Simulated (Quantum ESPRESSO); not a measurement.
## ThSi2: zone-centre phonons under several settings

```
Th Si
1.0
     3.98500    0.00000    0.00000
    -1.99250    3.45111    0.00000
     0.00000    0.00000    4.22000
Th Si
1 2
Direct
  0.00000 0.00000 0.00000
  0.66667 0.33333 0.50000
  0.33333 0.66667 0.50000
```

All runs used Quantum ESPRESSO 7.5; potentials unnamed-code NC SR PBE actinides with PseudoDojo; k mesh 8 × 8 × 6; given cell, atoms relaxed; no spin polarisation; cutoff 952 eV; occupations cold, width 0.2 eV.

```csv
level,pressure (GPa),lowest optical mode without the field (cm⁻¹),highest optical mode without the field (cm⁻¹)
PBE,?,?,?
PBE+D3(BJ),1.8,171,474
rPW86PBE+rVV10,8.9,178,476
rev-vdW-DF2,6.5,166,475
```

**Question.** What stands in the row left open?

**Answer.** Pressure 6.9 GPa; lowest optical mode without the field 173 cm⁻¹; highest optical mode without the field 475 cm⁻¹.

Caveats: the mesh is thin for the phonons of a metal; the cell is more than 3 GPa from zero pressure, which shifts response properties (some runs); pairwise dispersion overbinds metals, which lowers pressure and volume (some runs); the potentials were made for another functional, which shifts forces and pressure (some runs).

For the row left open. Caveat: the mesh is thin for the phonons of a metal; the cell is more than 3 GPa from zero pressure, which shifts response properties.

Time and hardware: 4 timed runs behind this needed 5.3 to 6.8 min of wall time each, on 4 MPI ranks of Intel Xeon 6975P-C (Granite Rapids). Among them: PBE phonon run, 5.8 min; rev-vdW-DF2 phonon run, 6.7 min. Each time covers all that its run computed. The hosts were shared with other jobs, which can slow a run.
